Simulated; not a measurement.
# ThTi2O6 (C2/m): further runs

One crystal, ThTi2O6, is run at these levels: PBE, PBE+D3(BJ)-ATM; tasks: density of states, band structure.

Everything below comes from runs of the program. Logs are shortened: lines on timing, memory, paths and dates and some standing lists are left out, and cuts for length are marked.

## 1. The crystal as given

Symmetry: C2/m, No. 12, monoclinic system. The conventional cell has a = 9.822 Å, b = 3.824 Å, c = 7.036 Å, α = 90.00°, β = 118.84°, γ = 90.00°. Th (site symmetry 2/m) is surrounded by 6 O at 2.34 to 2.36 Å. Around Ti (site symmetry m) lie 5 O at 1.83 to 2.06 Å. O (site symmetry m) has 1 Ti at 1.83 Å as nearest neighbours. O (site symmetry m) has 2 Ti at 1.83 to 2.06 Å as nearest neighbours. O (site symmetry m) is surrounded by 3 Ti at 1.94 to 2.20 Å.

## 2. Density of states, PBE

Input file input.yaml:

```yaml
crystal:
  lattice:
    - [4.911, -1.912, 0.0]
    - [4.911, 1.912, 0.0]
    - [-3.3939224909, 0.0, 6.1633258981]
  atoms:
    - { symbol: Th, position_ang: [0.0, 0.0, 0.0] }
    - { symbol: Ti, position_ang: [-0.306704068, 0.0, 3.731893831] }
    - { symbol: Ti, position_ang: [6.734781577, 0.0, 2.431432067] }
    - { symbol: O, position_ang: [0.342646441, 0.0, 5.442216768] }
    - { symbol: O, position_ang: [6.085431069, 0.0, 0.72110913] }
    - { symbol: O, position_ang: [-2.072858829, 0.0, 4.228041566] }
    - { symbol: O, position_ang: [8.500936338, 0.0, 1.935284332] }
    - { symbol: O, position_ang: [4.896023653, 0.0, 3.630198954] }
    - { symbol: O, position_ang: [1.532053856, 0.0, 2.533126944] }
hamiltonian:
  xc: pbe
  pseudopotentials: { kind: paw, core: large }
kpoints:
  mp_grid: { grid: [8, 8, 5] }
scf:
  occupations: { method: fixed }
  n_extra_bands: 22
output:
  forces: true
  stress: true
  eigenvalues: true
  dos: { projected: false, de: 0.05, nscf_kmesh: { grid: [12, 12, 8] } }
```

Potentials or basis: built-in PAW.

The run is started by

```console
$ dft run input.yaml --threads 4 --pin off --max-ram 10240MiB --backend cpu --events-out ev --progress --plain --runs-dir out
```

What it wrote:

```text
Warning: of Th, Ti the run reads no dataset of the core that `hamiltonian.pseudopotentials.core` asks for: this build lists none beside the file that it uses, or the input names that file
Warning: RAYON_NUM_THREADS=4 ignored (pool sized by the plan → 4); use --threads N
scf.n_extra_bands = 22 over 36 filled bands (N_el = 72.0): the run solves 58 bands
Engine: dft, aarch64-unknown-linux-gnu
Pseudopotentials: kind: paw
Pseudopotential: Th, paw, valence charge 12, recommended cutoff 420 eV (normal), Th.paw
Pseudopotential: Ti, paw, valence charge 12, recommended cutoff 420 eV (normal), Ti.paw
Pseudopotential: O, paw, valence charge 6, recommended cutoff 420 eV (normal), O.paw
Functional definition: PBE
  parameter kappa = 0.804
  parameter beta = 0.06672455060314922
  exchange = pbe_x(kappa = kappa, mu = beta*pi^2/3)
  correlation = pbe_c(beta = beta)
Crystal: 9 atoms, lattice volume = 115.745 Å³
Basis set: ecut = 420 eV, 2283 PW (Γ), exchange–correlation on 72×72×96 points (8 copies of the dense FFT grid, shifted against one another)
Bands: 58, of which v1, the nominal top of the filled ones, is band 36 counted from 1 (35 counted from 0)
Symmetry: 4 space group operations
Space group: C2/m (ITA 12), of the structure as read, at distance tolerance 4.9e-5 Å
k-points: 93 of 320
Non-local potential: Th, projectors of the file, l = 0: 3, l = 1: 2, l = 2: 2, l = 3: 3
Non-local potential: Ti, projectors of the file, l = 0: 3, l = 1: 2, l = 2: 3, l = 3: 1
Non-local potential: O, projectors of the file, l = 0: 2, l = 1: 2, l = 2: 1
PAW form: soft (Blöchl's): semilocal exchange-correlation on the pseudo side does not see the compensation charge
PAW one-centre angular grid: Th, 590 points (default); XC on 64 Gauss nodes
PAW one-centre angular grid: Ti, 590 points (default); XC on 64 Gauss nodes
PAW one-centre angular grid: O, 110 points (default); XC on 64 Gauss nodes
Initial density: superposition of atomic densities (neutral atoms: chi_scale 0, normalization atom), corrected by the library's trained network
Initial wavefunctions: pseudopotential atomic-orbital guess
Functional: x = pbe(κ = 0.804, μ = 0.2195149727645171), c = pbe(β = 0.06672455060314922)
SCF iter   1: F=—  HF=-21652.414394 eV  |F-HF|=—  |Δ(HF+E_count)|=         —  Δρ=2.53e-3  dr2=2.25e-3  ethr=1.77e-3  ⟨swp⟩=4.0  Hψ=17420  notcnv=0  defer=1573
preconditioner: auto → Resta (q_TF=auto, 2.521 Å⁻¹)  ε∞=5.0  [insulator: Δε(μ)=3.176 eV  Ē_g=12.639 eV  n_scr=28 (ndim 8)  ℏωp=25.4 eV  f_vac=0.076  ε∞_Penn≈5.0]
SCF iter   2: F=—  HF=-21652.417401 eV  |F-HF|=—  |Δ(HF+E_count)|=   3.01e-3  Δρ=1.37e-3  dr2=5.76e-4  ethr=3.13e-6  ⟨swp⟩=2.1  Hψ=9623  notcnv=0  defer=1860
SCF iter   3: F=—  HF=-21652.418685 eV  |F-HF|=—  |Δ(HF+E_count)|=   1.28e-3  Δρ=6.23e-4  dr2=2.91e-4  ethr=8.00e-7  ⟨swp⟩=2.0  Hψ=6603  notcnv=0  defer=1860
SCF iter   4: F=—  HF=-21652.418787 eV  |F-HF|=—  |Δ(HF+E_count)|=   1.02e-4  Δρ=1.15e-4  dr2=1.19e-5  ethr=4.04e-7  ⟨swp⟩=2.0  Hψ=6104  notcnv=0  defer=1595
SCF iter   5: F=—  HF=-21652.418843 eV  |F-HF|=—  |Δ(HF+E_count)|=   5.63e-5  Δρ=7.17e-5  dr2=5.97e-6  ethr=1.65e-8  ⟨swp⟩=2.0  Hψ=6207  notcnv=0  defer=1488
SCF iter   6: F=—  HF=-21652.418845 eV  |F-HF|=—  |Δ(HF+E_count)|=   1.94e-6  Δρ=2.79e-5  dr2=1.15e-6  ethr=8.29e-9  ⟨swp⟩=2.0  Hψ=5719  notcnv=0  defer=1488
SCF iter   7: F=—  HF=-21652.418846 eV  |F-HF|=—  |Δ(HF+E_count)|=   5.74e-7  Δρ=9.48e-6  dr2=1.24e-7  ethr=1.60e-9  ⟨swp⟩=2.0  Hψ=5488  notcnv=0  defer=1488
SCF iter   8: F=-21652.418846 eV  HF=-21652.418846 eV  |F-HF|=3.10e-9  |Δ(HF+E_count)|=   1.59e-7  Δρ=4.12e-6  dr2=2.31e-8  ethr=1.39e-10  ⟨swp⟩=11.5  Hψ=28994  notcnv=0
SCF 1 converged in 8 iterations: F = -21652.418846 eV  dr2 = 2.31e-8
NSCF: frozen V_eff on 320 k-points
SCF converged after 8 iterations
Free energy (F): -21652.418846 eV
Harris-Foulkes:  -21652.418846 eV  (|F-HF|=3.10e-9)
Internal energy: -21652.418846 eV  (E = F + TS)
E sigma→0 (E₀):  -21652.418846 eV
Fermi energy:    8.492500 eV
--- Per-component energies (eV) ---
  E_band       = -431.955949
  E_kinetic    = 1830.086291
  E_local      = -4985.825644  (includes V_loc(G=0)·N_el)
  E_nonlocal   = 451.465350
  E_hartree    = 1930.209277
  E_xc         = -1031.775373
  E_vxc        = -992.955925  (∫ρ·V_xc dr)
  E_paw        = -15087.606153  (= ΣΔE_a)
  E_vpaw       = -595.159546  (= ΣTr[D̂ρ^β])
  E_aug_tail   = 0.014967  (compensation charges beyond the density's cutoff)
  E_ewald      = -4758.987561
  E_smearing   = -0.000000  (= −TS)
  E_closure    = -0.000000  (closes the sum)
  Σ components = -21652.418846   (vs F -21652.418846, Δ=0.00e0)
--- Forces (eV/Å), atoms counted from 1 ---
  atom   1  Th     0.00000000     0.00000000    -0.00000000
  atom   2  Ti    -0.74395164    -0.00000000    -0.72805332
  atom   3  Ti     0.74395164     0.00000000     0.72805332
  atom   4  O      0.86203803     0.00000000     1.17236329
  atom   5  O     -0.86203803    -0.00000000    -1.17236329
  atom   6  O     -1.04174218     0.00000000     1.07286252
  atom   7  O      1.04174218    -0.00000000    -1.07286252
  atom   8  O      1.25986190    -0.00000000    -0.23277270
  atom   9  O     -1.25986190     0.00000000     0.23277270
  max |Σ_I F_I| component: 0.00e0 eV/Å
--- Stress (GPa, compression-positive) ---
        1.580705       0.000000       2.482596
        0.000000       5.369225       0.000000
        2.482595       0.000000       6.642886
  P = ⅓ Tr σ = 4.5309 GPa (45.309 kbar)
--- Band table (eV; the first three rows and the last of 93) ---
  k-point 0: bands = ["-47.4285", "-47.3959", "-28.2573", "-23.8810", "-23.7454", "-23.7428", "-23.6850", "-23.6357", "-23.6346", "-9.0591", "-8.6569", "-8.6276", "-7.8673", "-7.7217", "-7.5668", "-6.1896", "-4.9105", "-4.6251", "4.3940", "4.6024", "4.9011", "5.2136", "5.4786", "5.5676", "5.8037", "5.8596", "6.7108", "6.7746", "6.8221", "7.1625", "7.4352", "7.6923", "7.7377", "7.8816", "7.9907", "8.4538", "11.8632", "11.9722", "12.3467", "12.3664", "12.4571", "12.7805", "13.5974", "13.7131", "13.8123", "14.0263", "14.2466", "14.2546", "14.3024", "14.7294", "14.7341", "14.8670", "14.9548", "15.3040", "15.8097", "15.9392", "16.9762", "19.3531"]
  k-point 1: bands = ["-47.4285", "-47.3959", "-28.2575", "-23.8811", "-23.7456", "-23.7418", "-23.6850", "-23.6357", "-23.6346", "-9.1683", "-8.8340", "-8.2516", "-7.9255", "-7.7138", "-7.5553", "-6.1893", "-4.9884", "-4.6194", "4.4800", "4.7110", "4.9337", "5.0171", "5.4582", "5.7361", "5.8148", "5.9458", "6.6191", "6.6891", "6.8144", "7.2192", "7.3361", "7.6960", "7.7537", "7.9640", "7.9649", "8.2070", "11.8055", "12.0427", "12.3210", "12.4482", "12.4548", "12.7779", "13.5932", "13.7024", "13.7968", "14.0486", "14.2440", "14.3012", "14.4498", "14.6929", "14.7291", "14.8825", "15.0912", "15.3773", "15.7707", "16.0156", "16.8234", "18.7475"]
  k-point 2: bands = ["-47.4285", "-47.3959", "-28.2579", "-23.8814", "-23.7457", "-23.7403", "-23.6850", "-23.6357", "-23.6345", "-9.3403", "-8.7723", "-8.1091", "-7.9444", "-7.7071", "-7.4723", "-6.1888", "-5.1624", "-4.5819", "4.4330", "4.9673", "4.9996", "5.0959", "5.4420", "5.6138", "5.8626", "6.2802", "6.3397", "6.6261", "6.8631", "7.0553", "7.3931", "7.6438", "7.6625", "7.7967", "7.9789", "8.1227", "11.7525", "12.1144", "12.3186", "12.4520", "12.5331", "12.7714", "13.5971", "13.7707", "13.7887", "14.0571", "14.1573", "14.2416", "14.4977", "14.7294", "14.9110", "15.0297", "15.1712", "15.6570", "15.7056", "16.1986", "16.6383", "17.7953"]
  k-point 92: bands = ["-47.4144", "-47.4099", "-28.2567", "-23.8614", "-23.7944", "-23.6962", "-23.6895", "-23.6603", "-23.6245", "-9.2139", "-8.7680", "-8.3195", "-7.8479", "-7.7415", "-7.4899", "-6.1965", "-5.1683", "-4.5624", "4.4648", "4.8381", "5.0016", "5.2241", "5.5437", "5.9167", "6.0121", "6.3118", "6.6768", "6.7066", "6.8457", "6.9712", "7.2130", "7.3461", "7.4348", "7.7789", "7.9919", "8.0196", "11.7135", "11.8043", "12.4431", "12.4710", "12.4773", "12.8010", "13.4837", "13.7500", "13.7613", "13.9872", "14.1955", "14.2278", "14.3749", "14.7133", "14.8761", "15.0649", "15.4004", "15.7806", "16.0840", "16.1127", "17.6197", "18.0536"]
```

Run time: 23 s. Hardware: 4 threads of Arm Neoverse V1, shared host; peak memory 1.2 GiB.

What came out:

```
Free energy            : -21652.4188 eV
Pressure               : 4.5 GPa
Largest force          : 1.495 eV/Å
Band gap on the k mesh : 3.18 eV, indirect (least direct gap 3.34 eV)
```

Forces on the atoms (eV/Å):
```
Th   0.000  0.000  0.000
Ti  -0.744  0.000 -0.728
Ti   0.744  0.000  0.728
O    0.862  0.000  1.172
O   -0.862  0.000 -1.172
O   -1.042  0.000  1.073
O    1.042  0.000 -1.073
O    1.260  0.000 -0.233
O   -1.260  0.000  0.233
```

States per cell in windows of 0.5 eV (zero at the valence-band top; states under -8 eV left out):
| from (eV) | total |
| --- | --- |
| -8.0 | 0.00 |
| -7.5 | 0.00 |
| -7.0 | 0.00 |
| -6.5 | 0.00 |
| -6.0 | 0.00 |
| -5.5 | 0.00 |
| -5.0 | 0.00 |
| -4.5 | 0.98 |
| -4.0 | 4.46 |
| -3.5 | 5.72 |
| -3.0 | 4.07 |
| -2.5 | 3.49 |
| -2.0 | 4.31 |
| -1.5 | 3.57 |
| -1.0 | 4.89 |
| -0.5 | 4.46 |
| 0.0 | 0.05 |
| 0.5 | 0.00 |
| 1.0 | 0.00 |
| 1.5 | 0.00 |
| 2.0 | 0.00 |
| 2.5 | 0.00 |
| 3.0 | 0.91 |
| 3.5 | 4.75 |
| 4.0 | 5.30 |
| 4.5 | 1.06 |
| 5.0 | 5.97 |
| 5.5 | 6.10 |
| 6.0 | 4.85 |
| 6.5 | 4.04 |
| 7.0 | 2.97 |
| 7.5 | 3.45 |

Caveat: odd divisions of the mesh miss points on the zone boundary, where band edges often lie, so the gap on the mesh can be too wide; the pressure holds a Pulay correction of +0.6 GPa for the finite cutoff; spin-orbit coupling is left out, which moves the levels of the heavy elements; forces of over 1 eV/Å show positions far from the minimum, so gaps and moduli don't describe the material at rest.

[end of part 1 of 2]
